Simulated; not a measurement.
What DFT gives for Cs₂NaYCl₆

```
Cs Y Cl Na
1.0
     0.00000    5.34867    5.34867
     5.34867    0.00000    5.34867
     5.34867    5.34867    0.00000
Cs Y Cl Na
2 1 6 1
Cartesian
  2.6743 2.6743 2.6743
  8.0230 8.0230 8.0230
  0.0000 0.0000 0.0000
  2.6091 5.3487 5.3487
  5.3487 2.6091 5.3487
  8.0883 5.3487 5.3487
  5.3487 8.0883 5.3487
  5.3487 5.3487 2.6091
  5.3487 5.3487 8.0883
  5.3487 5.3487 5.3487
```

The numbers come from plane-wave PAW DFT: r2SCAN, no spin polarisation, 500 eV, 4×4×4 Γ-centred k points, fermi-dirac occupations (width 0.1458 eV). Nothing was relaxed.

Q: Where is the largest force?

A: The largest is on Cl4 (and as large on other atoms): 0.15 eV/Å, components (0.15, 0.00, 0.00). It makes 180° with the line to a nearest neighbour, Y3 at 2.61 Å, pointing away from it.

Q: Which orbitals make up the band edges?

A: Within 0.7 eV of the edges, the states project mainly on Cl p (98 %) below the gap and on Y d (79 %) above it.

Q: What is the band gap?

A: The gap is 5.68 eV, direct at the points sampled.

Q: What do density and ELF say about some of the short contacts?

A: Y–Cl at 2.61 Å: least valence density 0.33 e/Å³ and ELF 0.16 there. Cl–Na at 2.74 Å: least valence density 0.09 e/Å³ and ELF 0.02 there, a closed-shell (ionic or weak) contact. Cs–Cl at 3.78 Å: least valence density 0.04 e/Å³ and ELF 0.02 there, a closed-shell (ionic or weak) contact. These are pseudo-fields; inside the PAW spheres they differ from the all-electron ones.

Q: What does the stress say?

A: The pressure is 0.6 GPa (compression positive), so with the atoms held at these fractions the cell would first expand.

Origin: a database entry at a rescaled volume.

Cost: the run behind this (10 atoms in its input) took 98 s (wall time) on one thread (processor not recorded). The program was a development build.
